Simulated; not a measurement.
A sound run on CrIr3 (Pm-3m), total moment held at 1.74 μB (DFT, PBE, PAW with the program's default frozen-core files, scalar-relativistic):

```yaml
crystal:
  lattice:
    - [3.8141374133, 0.0, 0.0]
    - [0.0, 3.8141374133, 0.0]
    - [0.0, 0.0, 3.8141374133]
  atoms:
    - { symbol: Cr, position: [0.0, 0.0, 0.0], spin: 2.568 }
    - { symbol: Ir, position: [0.0, 0.5, 0.5], spin: -0.276 }
    - { symbol: Ir, position: [0.5, 0.5, 0.0], spin: -0.276 }
    - { symbol: Ir, position: [0.5, 0.0, 0.5], spin: -0.276 }
magnetization:
  spin_polarized: true
  initial_magnetization: 1.74
  spin_locking: { lock_magnetization: hard }
kpoints:
  mp_grid: { grid: [9, 9, 9] }
scf:
  occupations: { method: fermi_dirac, width: 0.05 }
  lower_state_search: "off"
hamiltonian:
  xc: pbe
  pseudopotentials: { kind: paw }
output:
  forces: true
  stress: true
  eigenvalues: true
  write_density: true
  write_potential: true
  elf: true
  volumetric_format: npy
```

It converged in 15 iterations. Site moments (μB): Cr1 1.88, Ir2 -0.07, Ir3 -0.07, Ir4 -0.07. Cell moment 1.74 μB. Pressure 2.06 GPa.

The input is then changed, output keys apart:

```diff
+  initial_density: { chi_scale: 0.3 }
+  convergence: { dr2_threshold: 0.0001 }
```

**Question.** What does the program do with it?

**Answer.** The run converged. Free energy -39184.5339 eV against -39184.5339 eV, cell moment 1.74 μB, pressure 2.04 GPa. The change did no harm here: the energy is that of the sound run to 1 meV per atom.
```
Warning: scf.convergence.dr2_threshold = 1e-4 eV is looser than this run's default, which is 1e-7 eV or tighter. The error in the forces grows as the threshold's square root, so leave the key out unless less accurate forces are enough
Warning: output.stress: scf.convergence.dr2_threshold = 1e-4 eV is looser than the 4e-10 eV advised for a printed stress (1e-10 eV for each atom of the cell: 4). What an SCF threshold leaves in a stress goes as its square root, and in the free energy as the threshold itself, and one threshold admits the most on a small cell: of the crystals measured, under no hybrid functional and no lock of the m …
Engine: dft
Pseudopotentials: kind: paw
Pseudopotential: Cr, paw, valence charge 14, recommended cutoff 420 eV (normal), Cr.paw
Pseudopotential: Ir, paw, valence charge 17, recommended cutoff 420 eV (normal), Ir.paw
Functional definition: PBE
  parameter kappa = 0.804
  parameter beta = 0.06672455060314922
  exchange = pbe_x(kappa = kappa, mu = beta*pi^2/3)
  correlation = pbe_c(beta = beta)
Crystal: 4 atoms, lattice volume = 55.487 Å³
[...]
  atom   4  Ir     0.00000000    -0.00000000     0.00000000
  max |Σ_I F_I| component: 1.64e-28 eV/Å
--- Stress (GPa, compression-positive) ---
        2.039271       0.000000       0.000000
       -0.000000       2.039271       0.000000
        0.000000       0.000000       2.039271
  P = ⅓ Tr σ = 2.0393 GPa (20.393 kbar)
--- Band table (eV; the first three rows and the last of 70) ---
  k-point 0 ↑: bands = ["-68.9957", "-68.9235", "-68.9235", "-49.2052", "-26.1387", "-26.1387", "-26.1387", "-25.7521", "-25.7521", "-25.7521", "-25.5733", "-25.5733", "-25.5733", "-20.5395", "-20.5395", "-20.5395", "13.2876", "16.0822", "16.8020", "16.8020", "17.0908", "17.0908", "17.0908", "20.6757", "20.6757", "20.6757", "22.9011", "22.9011", "24.4683", "24.4683", "24.8658", "24.9360", "24.9360 …
  k-point 1 ↑: bands = ["-68.9937", "-68.9254", "-68.9235", "-49.2052", "-26.1290", "-26.1290", "-26.1226", "-25.7551", "-25.7551", "-25.7531", "-25.5912", "-25.5802", "-25.5802", "-20.5415", "-20.5402", "-20.5402", "13.4651", "16.2046", "16.8643", "16.9523", "17.1594", "17.2067", "17.2067", "20.5528", "20.7507", "20.7507", "22.7616", "22.9462", "23.8895", "23.8895", "24.2686", "24.3701", "24.6814 …
  k-point 2 ↑: bands = ["-68.9883", "-68.9309", "-68.9235", "-49.2052", "-26.1023", "-26.1023", "-26.0759", "-25.7648", "-25.7648", "-25.7555", "-25.6425", "-25.5975", "-25.5975", "-20.5468", "-20.5420", "-20.5420", "13.9774", "16.5398", "17.0202", "17.3560", "17.3794", "17.5506", "17.5506", "20.2224", "20.9544", "20.9544", "22.3581", "22.5271", "22.5271", "23.0774", "23.4689", "23.7576", "23.8808 …
  k-point 34 ↓: bands = ["-68.9831", "-68.9809", "-68.9809", "-47.2247", "-26.3729", "-26.0938", "-26.0926", "-26.0926", "-25.6705", "-25.6705", "-25.6147", "-25.6147", "-25.6136", "-18.6002", "-18.5990", "-18.5990", "16.3807", "16.5138", "16.5138", "16.7305", "19.8282", "19.8282", "19.9781", "20.5677", "20.8348", "20.8348", "21.6357", "21.6357", "22.6856", "22.8592", "22.8592", "23.1604", "24.892 …
```

Timing: of two timed runs behind this (inputs of 4 atoms), the shorter took 9.4 s of wall time and the longer 9.6 s, on 2 threads of Arm Neoverse V1. Launch command: `dft run input.yaml --threads 2 --pin off --max-ram 6144MiB --backend cpu --events-out ev --progress --plain --runs-dir out`. The hosts were shared, and the program was a development build.
